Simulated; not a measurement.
GdTe (Fm-3m): moments, gap and shell filling against U

```
Gd Te
1.0
     0.00000    3.11293    3.11293
     3.11293    0.00000    3.11293
     3.11293    3.11293    0.00000
Gd Te
1 1
Direct
  0.00000 0.00000 0.00000
  0.50000 0.50000 0.50000
```

The source of the geometry is a structure from the Materials Project; atoms and cell stay fixed.

Functional, mesh and filling: PBE, 11×11×11 k mesh, Fermi–Dirac smearing of 0.03 eV. PAW means the program on its default frozen-core files; LAPW is all-electron LAPW. Site moments are integrated in spheres about the atoms, whose radii differ between the methods. Start moments of the first PAW run (μB): Gd1 7.

U is Dudarev's effective value on Löwdin-orthogonalised free-atom orbitals with fully localised double counting, unless a row says otherwise (a row with U and J takes Liechtenstein's form); the search for lower states is left at its default. Gaps are Kohn–Sham gaps on the k mesh over both spins.

```tsv
run	largest site moment PAW (μB)	largest site moment LAPW (μB)	gap PAW (eV)	gap LAPW (eV)	Gd f electrons PAW	electrons LAPW	P PAW (GPa)	P LAPW (GPa)
no U	6.77	6.79	metal	metal	7.29	7.28	0.9	0.9
U = 1.5 eV on Gd f	6.94	6.98	metal	metal	7.16	7.16	0.4	0.4
U = 3 eV on Gd f	7.07	7.12	metal	metal	7.08	7.08	0.2	0.2
U = 4.5 eV on Gd f	7.15	7.21	metal	metal	7.04	7.03	0.3	0.3
U = 7 eV on Gd f	7.18	7.24	metal	metal	7.02	7.02	0.4	0.4
```

Spin–orbit coupling is left out although heavy atoms are present. With open f shells a run can end in a state that isn't the lowest. The magnetic state is the one that this cell and start allow. It needn't be the compound's measured order, which may need a larger cell or be absent.

Time and hardware: 10 timed runs behind this (inputs of 2 atoms) took 18 to 72 s of wall time each (median 42 s), on one thread of Arm Neoverse V1. Launch command: `dft run input.yaml --threads 1 --pin off --max-ram 3072MiB --backend cpu --events-out ev --progress --plain --runs-dir out`. The hosts were shared with other jobs. The program was a development build.
